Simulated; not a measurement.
# HoSi2Ir2 (I4/mmm): further runs

One crystal, HoSi2Ir2, is run at these levels: LDA; tasks: band structure.

Program: an electronic-structure code. These are calculated values, not measurements. Logs are shortened: lines on timing, memory, paths and dates and some standing lists are left out, and cuts for length are marked.

### Step 1. The crystal as given

The structure is tetragonal, space group I4/mmm (No. 139). The conventional cell has a = 4.042 Å, b = 4.042 Å, c = 9.707 Å, α = 90.00°, β = 90.00°, γ = 90.00°. Ir (site symmetry -4m2) is surrounded by 4 Si at 2.36 Å. Ho (site symmetry 4/mmm) is surrounded by 8 Si at 3.11 Å and 8 Ir at 3.16 Å. Around Si (site symmetry 4mm) lie 4 Ir at 2.36 Å and 1 Si at 2.43 Å.

### Step 2. Band structure, LDA, collinear spin, ferromagnetic start

The input, input.yaml:

```yaml
crystal:
  lattice:
    - [-2.021, 2.021, 4.8535]
    - [2.021, -2.021, 4.8535]
    - [2.021, 2.021, -4.8535]
  atoms:
    - { symbol: Ir, position: [0.25, 0.75, 0.5], spin: 0.6 }
    - { symbol: Ir, position: [0.75, 0.25, 0.5], spin: 0.6 }
    - { symbol: Ho, position: [0.0, 0.0, 0.0], spin: 4.0 }
    - { symbol: Si, position: [0.625, 0.625, 0.0] }
    - { symbol: Si, position: [0.375, 0.375, 0.0] }
hamiltonian:
  xc: lda
  pseudopotentials: { kind: paw }
magnetization:
  spin_polarized: true
kpoints:
  mp_grid: { grid: [9, 9, 9] }
  band_path:
    path:
      - [[0.0, 0.0, 0.0], [0.0, 0.0, 0.5], [-0.0866947031, 0.0866947031, 0.5], [-0.2933473515, 0.2933473515, 0.2933473515], [0.0, 0.0, 0.0], [0.5, 0.5, -0.5], [0.2933473515, 0.7066526485, -0.2933473515], [0.0, 0.5, 0.0], [0.25, 0.25, 0.25], [0.5, 0.5, -0.0866947031], [0.5, 0.5, -0.5]]
      - [[0.0, 0.0, 0.5], [0.25, 0.25, 0.25]]
    npoints: 14
scf:
  occupations: { method: fermi_dirac, width: 0.05 }
  n_extra_bands: 12
output:
  forces: true
  stress: true
  eigenvalues: true
  fatbands: true
```

Potentials or basis: built-in PAW.

On the command line:

```console
$ dft run input.yaml --threads 2 --pin off --max-ram 5632MiB --backend cpu --events-out ev --progress --plain --runs-dir out
```

What it wrote:

```text
Warning: RAYON_NUM_THREADS=2 ignored (pool sized by the plan → 2); use --threads N
Ho: projections on atomic orbitals take those of the free atom [Kr 4d10] 4f11 5s2 5p6 5d0 6s2, of charge +0.00 (hamiltonian.pseudopotentials.projection_atoms); the dataset's partial waves leave at most 4.5e-4 of an orbital's norm unspanned inside its sphere
scf.n_extra_bands = 12 over 32 filled bands (N_el = 63.0): the run solves 44 bands
Engine: dft, x86_64-unknown-linux-gnu
Pseudopotentials: kind: paw
Pseudopotential: Ir, paw, valence charge 17, recommended cutoff 420 eV (normal), Ir.paw
Pseudopotential: Ho, paw, valence charge 21, recommended cutoff 420 eV (normal), Ho.paw
Pseudopotential: Si, paw, valence charge 4, recommended cutoff 420 eV (normal), Si.paw
Functional definition: SPW92
  exchange = slater_x
  correlation = pw_c
Crystal: 5 atoms, lattice volume = 79.295 Å³
Basis set: ecut = 420 eV, 1573 PW (Γ)
Bands: 44, of which v1, the nominal top of the filled ones, is band 32 counted from 1 (31 counted from 0)
Symmetry: 16 space group operations
Space group: I4/mmm (ITA 139), of the structure as read, at distance tolerance 4.3e-5 Å
Magnetic group: BNS 139.531 (UNI 1191), of the structure as read, at distance tolerance 4.3e-5 Å
k-points: 75 of 729
Non-local potential: Ir, projectors of the file, l = 0: 3, l = 1: 2, l = 2: 2, l = 3: 1
Non-local potential: Ho, projectors of the file, l = 0: 3, l = 1: 2, l = 2: 2, l = 3: 3
Non-local potential: Si, projectors of the file, l = 0: 2, l = 1: 2, l = 2: 2
PAW form: soft (Blöchl's): semilocal exchange-correlation on the pseudo side does not see the compensation charge
PAW frozen core: Ir, regenerated for the run's functional, and the local potential with it (the file was generated under x = pbe(κ = 0.804, μ = 0.2195149727645171), c = pbe(β = 0.06672455060314922))
PAW frozen core: Ho, regenerated for the run's functional, and the local potential with it (the file was generated under x = pbe(κ = 0.804, μ = 0.2195149727645171), c = pbe(β = 0.06672455060314922))
PAW frozen core: Si, regenerated for the run's functional, and the local potential with it (the file was generated under x = pbe(κ = 0.804, μ = 0.2195149727645171), c = pbe(β = 0.06672455060314922))
PAW one-centre angular grid: Ir, 590 points (default); XC on 64 Gauss nodes
PAW one-centre angular grid: Ho, 590 points (default); XC on 64 Gauss nodes
PAW one-centre angular grid: Si, 110 points (default); XC on 64 Gauss nodes
Initial density: superposition of atomic densities (chi_scale 0.1, normalization cell, long waves kept (reshape's long-wave potential 0.00 eV rms))
Starting moments: Σ|m| = 5.2 μB on 3 of 5 sites
Initial wavefunctions: pseudopotential atomic-orbital guess
Functional: x = slater, c = lda
SCF iter   1: F=—  HF=-35651.747166 eV  |F-HF|=—  |Δ(HF+E_count)|=         —  Δρ=4.83e-2 (↑4.83e-2 ↓2.77e-2)  dr2=5.26e0  dr2_m=2.27e-1  M=3.548 μB ∫|m|=3.582 μB  β_m=0.30  ethr=3.10e-3  ⟨swp⟩=6.0  Hψ=27900  notcnv=0  defer=19
Mixer restart at iter 1: flushing history
preconditioner: auto → Kerker (q_TF=auto, 2.626 Å⁻¹)  [metal: Δε(μ)=0.003 eV  Ē_g=10.281 eV  σ=0.050 eV  W_gap=0.01  n_scr=32 (ndim 8)  ℏωp=28.0 eV  f_vac=0.000  D(μ)=19.66/eV (n_scr^D=398)]
spin=Collinear: Kerker preconditioning applied to the charge; magnetization (m = ρ↑ − ρ↓) channel mixes plain (no charge-response kernel on spin).
SCF iter   2: F=—  HF=-35649.341075 eV  |F-HF|=—  |Δ(HF+E_count)|=    2.41e0  Δρ=3.56e-2 (↑3.56e-2 ↓2.10e-2)  dr2=3.33e0  dr2_m=1.12e-1  M=3.531 μB ∫|m|=3.568 μB  β_m=0.65  ethr=3.10e-3  ⟨swp⟩=3.4  Hψ=12489  notcnv=0  defer=466
SCF iter   3: F=—  HF=-35648.174056 eV  |F-HF|=—  |Δ(HF+E_count)|=    1.17e0  Δρ=1.33e-2 (↑1.32e-2 ↓1.33e-2)  dr2=5.81e-1  dr2_m=3.48e-4  M=3.449 μB ∫|m|=3.512 μB  β_m=0.51  ethr=3.10e-3  ⟨swp⟩=3.0  Hψ=14413  notcnv=0  defer=465
SCF iter   4: F=—  HF=-35648.167752 eV  |F-HF|=—  |Δ(HF+E_count)|=   6.30e-3  Δρ=5.75e-3 (↑4.20e-3 ↓5.75e-3)  dr2=7.69e-2  dr2_m=1.92e-3  M=3.491 μB ∫|m|=3.570 μB  β_m=0.67  ethr=9.23e-4  ⟨swp⟩=4.4  Hψ=13763  notcnv=0  defer=570
[... 45 lines left out ...]
SCF iter  14: F=—  HF=-35648.890329 eV  |F-HF|=—  |Δ(HF+E_count)|=   7.81e-2  Δρ=8.99e-4 (↑9.57e-5 ↓8.99e-4)  dr2=5.44e-4  dr2_m=1.36e-4  M=3.594 μB ∫|m|=3.645 μB  β_m=0.82  ethr=1.69e-7  ⟨swp⟩=4.8  Hψ=37289  notcnv=0  defer=593
SCF iter  15: F=—  HF=-35648.891420 eV  |F-HF|=—  |Δ(HF+E_count)|=   1.09e-3  Δρ=7.12e-4 (↑1.19e-4 ↓7.12e-4)  dr2=5.91e-4  dr2_m=6.78e-5  M=3.585 μB ∫|m|=3.636 μB  β_m=0.91  ethr=1.69e-7  ⟨swp⟩=2.6  Hψ=18863  notcnv=0  defer=593
SCF iter  16: F=—  HF=-35648.891503 eV  |F-HF|=—  |Δ(HF+E_count)|=   8.33e-5  Δρ=1.01e-4 (↑7.39e-5 ↓1.01e-4)  dr2=2.50e-5  dr2_m=1.51e-6  M=3.578 μB ∫|m|=3.630 μB  β_m=0.92  ethr=1.69e-7  ⟨swp⟩=3.0  Hψ=19513  notcnv=0  defer=593
SCF iter  17: F=—  HF=-35648.891556 eV  |F-HF|=—  |Δ(HF+E_count)|=   5.26e-5  Δρ=2.79e-5 (↑2.29e-5 ↓2.79e-5)  dr2=1.53e-6  dr2_m=7.29e-8  M=3.582 μB ∫|m|=3.634 μB  β_m=0.96  ethr=3.96e-8  ⟨swp⟩=2.0  Hψ=17414  notcnv=0  defer=593
SCF iter  18: F=—  HF=-35649.048258 eV  |F-HF|=—  |Δ(HF+E_count)|=         —  Δρ=1.17e-2 (↑1.36e-4 ↓1.17e-2)  dr2=1.17e-2  dr2_m=2.49e-2  M=3.586 μB ∫|m|=3.641 μB  β_m=1.00  ethr=2.42e-9  ⟨swp⟩=2.0  Hψ=17255  notcnv=0  defer=593
Mixer restart at iter 18: flushing history
SCF iter  19: F=—  HF=-35648.872588 eV  |F-HF|=—  |Δ(HF+E_count)|=   1.76e-1  Δρ=2.19e-3 (↑6.46e-4 ↓2.19e-3)  dr2=9.58e-4  dr2_m=5.31e-4  M=3.581 μB ∫|m|=3.641 μB  β_m=0.96  ethr=7.94e-5  ⟨swp⟩=2.0  Hψ=14916  notcnv=0  defer=596
SCF iter  20: F=—  HF=-35648.873977 eV  |F-HF|=—  |Δ(HF+E_count)|=   1.39e-3  Δρ=1.40e-3 (↑6.17e-4 ↓1.40e-3)  dr2=1.47e-3  dr2_m=1.93e-4  M=3.580 μB ∫|m|=3.645 μB  β_m=0.98  ethr=1.52e-6  ⟨swp⟩=2.6  Hψ=20085  notcnv=0  defer=592
SCF iter  21: F=—  HF=-35648.877859 eV  |F-HF|=—  |Δ(HF+E_count)|=   3.88e-3  Δρ=1.93e-3 (↑1.30e-3 ↓1.93e-3)  dr2=5.65e-3  dr2_m=1.29e-4  M=3.569 μB ∫|m|=3.636 μB  β_m=0.32  ethr=1.52e-6  ⟨swp⟩=3.0  Hψ=21623  notcnv=0  defer=593  recentre
SCF iter  22: F=—  HF=-35648.873489 eV  |F-HF|=—  |Δ(HF+E_count)|=   4.37e-3  Δρ=6.86e-4 (↑1.10e-4 ↓6.86e-4)  dr2=7.11e-5  dr2_m=6.97e-5  M=3.575 μB ∫|m|=3.643 μB  β_m=0.73  ethr=1.52e-6  ⟨swp⟩=3.0  Hψ=21815  notcnv=0  defer=593
SCF iter  23: F=—  HF=-35648.873787 eV  |F-HF|=—  |Δ(HF+E_count)|=         —  Δρ=2.86e-4 (↑1.92e-5 ↓2.86e-4)  dr2=9.33e-6  dr2_m=1.40e-5  M=3.571 μB ∫|m|=3.643 μB  ethr=1.13e-7  ⟨swp⟩=2.0  Hψ=17771  notcnv=0  defer=593
Mixer restart at iter 23: flushing history
SCF iter  24: F=—  HF=-35648.891556 eV  |F-HF|=—  |Δ(HF+E_count)|=         —  Δρ=1.33e-5 (↑7.51e-6 ↓1.33e-5)  dr2=1.10e-7  dr2_m=2.57e-8  M=3.582 μB ∫|m|=3.634 μB  β_m=0.73  ethr=2.42e-9  ⟨swp⟩=3.9  Hψ=31641  notcnv=0  defer=575
SCF iter  25: F=—  HF=-35648.891556 eV  |F-HF|=—  |Δ(HF+E_count)|=   6.61e-8  Δρ=1.34e-5 (↑4.20e-6 ↓1.34e-5)  dr2=1.51e-7  dr2_m=2.11e-8  M=3.582 μB ∫|m|=3.634 μB  β_m=0.87  ethr=1.75e-10  ⟨swp⟩=2.0  Hψ=20155  notcnv=0  defer=575
SCF iter  26: F=—  HF=-35648.891556 eV  |F-HF|=—  |Δ(HF+E_count)|=   1.99e-7  Δρ=1.14e-5 (↑7.38e-6 ↓1.14e-5)  dr2=1.24e-7  dr2_m=1.07e-8  M=3.582 μB ∫|m|=3.634 μB  β_m=0.93  ethr=1.75e-10  ⟨swp⟩=2.8  Hψ=18019  notcnv=0  defer=575
SCF iter  27: F=—  HF=-35648.891556 eV  |F-HF|=—  |Δ(HF+E_count)|=   7.50e-8  Δρ=3.42e-6 (↑2.79e-6 ↓3.42e-6)  dr2=1.81e-8  dr2_m=1.09e-9  M=3.582 μB ∫|m|=3.634 μB  β_m=0.87  ethr=1.75e-10  ⟨swp⟩=2.3  Hψ=17464  notcnv=0  defer=575
SCF iter  28: F=—  HF=-35648.891556 eV  |F-HF|=—  |Δ(HF+E_count)|=   2.60e-9  Δρ=3.25e-6 (↑1.02e-6 ↓3.25e-6)  dr2=1.30e-8  dr2_m=1.30e-9  M=3.582 μB ∫|m|=3.634 μB  β_m=0.93  ethr=2.87e-11  ⟨swp⟩=2.0  Hψ=17664  notcnv=0  defer=575
SCF iter  29: F=—  HF=-35648.891556 eV  |F-HF|=—  |Δ(HF+E_count)|=   1.01e-8  Δρ=3.40e-6 (↑9.54e-7 ↓3.40e-6)  dr2=1.54e-8  dr2_m=1.20e-9  M=3.582 μB ∫|m|=3.634 μB  β_m=0.97  ethr=2.07e-11  ⟨swp⟩=2.0  Hψ=11627  notcnv=0  defer=575
SCF iter  30: F=-35648.891556 eV  HF=-35648.891556 eV  |F-HF|=2.49e-8  |Δ(HF+E_count)|=   4.58e-9  Δρ=4.57e-6 (↑3.46e-7 ↓4.57e-6)  dr2=1.83e-8  dr2_m=3.78e-9  M=3.582 μB ∫|m|=3.634 μB  ethr=2.07e-11  ⟨swp⟩=7.8  Hψ=47210  notcnv=0
SCF 2 converged in 30 iterations: F = -35648.891556 eV  dr2 = 1.83e-8
NSCF: frozen V_eff on 156 k-points
SCF converged after 30 iterations
Magnetization: 3.5820 μB (33.2910 up, 29.7090 down)
Absolute magnetization: 3.6320 μB (∫|ρ↑−ρ↓|, with the PAW one-centre terms)
Spin contamination: 0.0938 ħ² per cell (⟨S²⟩ above its minimum at these occupations)
Per-site moments (μB) at R_I (Å): [(0.00838096998213004, 0.9723737033101834), (0.00838096998213008, 0.9723737033101834), (3.578732026283072, 1.2808215265193703), (-0.002896068758700911, 0.9723737033101834), (-0.0028960687587006066, 0.9723737033101834)]
Free energy (F): -35648.891556 eV
Harris-Foulkes:  -35648.891556 eV  (|F-HF|=2.49e-8)
Internal energy: -35648.831716 eV  (E = F + TS)
E sigma→0 (E₀):  -35648.861636 eV
Entropy (-TS):   -0.059840 eV (-11.968 meV/atom)
Fermi energy:    17.715835 eV
--- Per-component energies (eV) ---
  E_band       = -228.649871
  E_kinetic    = 1715.853121
  E_local      = -6957.704721  (includes V_loc(G=0)·N_el)
  E_nonlocal   = 847.302162
  E_hartree    = 2896.569087
  E_xc         = -843.509552
  E_vxc        = -927.419143  (∫ρ·V_xc dr)
  E_paw        = -25664.557436  (= ΣΔE_a)
  E_vpaw       = -699.829201  (= ΣTr[D̂ρ^β])
  E_aug_tail   = 0.000163  (compensation charges beyond the density's cutoff)
  E_ewald      = -7645.500565
  E_core_change = 2.716026  (= ΣΔE_core)
  E_smearing   = -0.059840  (= −TS)
  E_closure    = 0.000000  (closes the sum)
  Σ components = -35648.891556   (vs F -35648.891556, Δ=0.00e0)
--- Forces (eV/Å), atoms counted from 1 ---
  atom   1  Ir     0.00000000     0.00000000     0.00000000
  atom   2  Ir    -0.00000000     0.00000000     0.00000000
  atom   3  Ho     0.00000000     0.00000000     0.00000000
  atom   4  Si     0.00000000     0.00000000    -0.79391778
  atom   5  Si     0.00000000     0.00000000     0.79391778
  max |Σ_I F_I| component: 1.11e-16 eV/Å
--- Stress (GPa, compression-positive) ---
       -0.447904       0.230344       0.000000
        0.230344      -0.447904      -0.000000
        0.000000       0.000000       3.362926
  P = ⅓ Tr σ = 0.8224 GPa (8.224 kbar)
--- Band table (eV; the first three rows and the last of 250) ---
  k-point 0 ↑: bands = ["-74.9143", "-74.8923", "-31.9655", "-31.9650", "-31.7329", "-31.7325", "-31.6364", "-31.5840", "-30.1310", "-5.1625", "-5.1447", "-5.1036", "5.5926", "8.7723", "10.4380", "11.8079", "12.1345", "12.1389", "14.3567", "14.6745", "14.7123", "14.7325", "14.7333", "14.7666", "14.7968", "15.3060", "15.3704", "15.4367", "15.6912", "15.7572", "16.3829", "16.5314", "16.5375", "17.3219", "18.1984", "20.4804", "20.4897", "21.0807", "21.7369", "22.0752", "22.2055", "24.2370", "24.2562", "26.1516"]
  k-point 1 ↑: bands = ["-74.9130", "-74.8936", "-31.9690", "-31.9356", "-31.7639", "-31.7302", "-31.6332", "-31.5870", "-30.1301", "-5.1610", "-5.1605", "-5.1150", "5.8612", "8.8978", "10.6479", "11.7086", "12.1837", "12.3220", "13.7016", "14.0509", "14.6373", "14.7560", "14.7784", "14.8889", "15.1972", "15.3651", "15.3737", "15.4835", "15.5310", "15.8039", "16.0226", "16.0677", "16.4448", "17.2189", "18.5104", "19.0989", "21.0082", "21.6317", "22.0647", "22.4214", "23.4431", "23.7077", "24.9061", "25.1325"]
  k-point 2 ↑: bands = ["-74.9097", "-74.8968", "-31.9780", "-31.8606", "-31.8426", "-31.7235", "-31.6250", "-31.5944", "-30.1279", "-5.1979", "-5.1555", "-5.1436", "6.5674", "9.2029", "10.7040", "11.7789", "12.6240", "12.6442", "12.8152", "13.1252", "14.6706", "14.7012", "14.7078", "14.7179", "15.0233", "15.2841", "15.3780", "15.4113", "15.4811", "15.6490", "15.7101", "15.8827", "16.2733", "17.0162", "18.4022", "18.7364", "21.8093", "22.1554", "22.6971", "22.8982", "22.9685", "23.2040", "24.2623", "26.0913"]
  k-point 124 ↓: bands = ["-74.9085", "-74.8879", "-31.9537", "-31.9530", "-31.7351", "-31.7344", "-31.6293", "-31.5780", "-28.6808", "-4.1599", "-4.1034", "-4.0690", "6.8702", "7.4479", "10.7853", "11.8888", "12.0922", "12.2036", "13.3520", "13.6479", "14.1370", "14.5313", "16.2303", "16.3855", "16.6744", "17.4855", "17.5249", "17.5761", "17.6125", "17.9744", "17.9824", "18.0172", "18.4968", "18.5329", "20.0313", "20.7650", "21.2191", "21.7194", "21.8779", "22.3746", "23.1359", "23.3327", "23.6095", "23.6258"]
```

It took 2.1 min on 2 threads of AMD EPYC 9R14 (Zen 4), shared host; peak memory 1.1 GiB.

What came out:

```yaml
Free_energy: -35648.8916 eV
Pressure: 0.8 GPa
Band_gap_on_the_k_mesh: none (metal or under the smearing width)
Net_moment: 3.58 μB per cell
Absolute_moment: 3.63 μB per cell
Site_moments: Ir +0.01; Ho +3.58; Si -0.00 μB
```

Levels at the corners of the path, in eV from the Fermi level:
Spin up:
| point | band 32 | band 33 | band 34 | band 35 | band 36 | band 37 |
| --- | --- | --- | --- | --- | --- | --- |
| Γ | -1.18 | -1.18 | -0.39 | 0.48 | 2.76 | 2.77 |
| X | -1.84 | -1.76 | -1.41 | 0.88 | 1.05 | 3.74 |
| Y | -2.01 | -1.41 | -0.56 | 0.89 | 1.17 | 3.87 |
| S | -2.27 | 0.10 | 0.39 | 1.18 | 3.00 | 3.21 |
| Γ | -1.18 | -1.18 | -0.39 | 0.48 | 2.76 | 2.77 |
| Z | -0.47 | 0.04 | 0.48 | 2.02 | 2.78 | 3.86 |
| S1 | -2.27 | 0.10 | 0.39 | 1.18 | 3.00 | 3.21 |
| N | -1.94 | -1.37 | 0.20 | 2.31 | 2.55 | 3.61 |
| P | -1.86 | -1.63 | -1.62 | 0.99 | 0.99 | 3.35 |
| Y1 | -2.01 | -1.41 | -0.55 | 0.89 | 1.16 | 3.88 |
| Z | -0.47 | 0.04 | 0.48 | 2.02 | 2.78 | 3.86 |
| X | -1.84 | -1.76 | -1.41 | 0.88 | 1.05 | 3.74 |
| P | -1.86 | -1.63 | -1.62 | 0.99 | 0.99 | 3.35 |
Spin down:
| point | band 28 | band 29 | band 30 | band 31 | band 32 | band 33 |
| --- | --- | --- | --- | --- | --- | --- |
| Γ | -0.26 | -0.25 | -0.13 | 0.03 | 0.23 | 0.27 |
| X | -0.24 | -0.16 | -0.11 | -0.04 | 0.20 | 0.26 |
| Y | -0.23 | -0.16 | -0.11 | 0.05 | 0.21 | 0.27 |
| S | -0.16 | -0.12 | 0.10 | 0.24 | 0.28 | 0.52 |
| Γ | -0.26 | -0.25 | -0.13 | 0.03 | 0.23 | 0.27 |
| Z | -0.10 | -0.09 | 0.12 | 0.26 | 0.48 | 0.48 |
| S1 | -0.16 | -0.12 | 0.10 | 0.24 | 0.28 | 0.52 |
| N | -0.17 | -0.11 | -0.02 | 0.23 | 0.27 | 0.30 |
| P | -0.22 | -0.16 | -0.13 | -0.04 | 0.23 | 0.25 |
| Y1 | -0.18 | -0.16 | -0.15 | 0.05 | 0.24 | 0.25 |
| Z | -0.10 | -0.09 | 0.12 | 0.26 | 0.48 | 0.48 |
| X | -0.24 | -0.16 | -0.11 | -0.04 | 0.20 | 0.26 |
| P | -0.22 | -0.16 | -0.13 | -0.04 | 0.23 | 0.25 |

Caveat: the magnetic or orbital state may not be the lowest; spin-orbit coupling is left out, which moves the levels of the heavy elements; without U or exact exchange the f levels are misplaced, which can close gaps and shift moments and volumes; the PAW data sets come from PBE, with cores solved anew for the run's functional, which leaves a small shift of forces and pressure. The state reached can hang on the start; a lower one may exist.

(Part 1 of 2 ends here.)
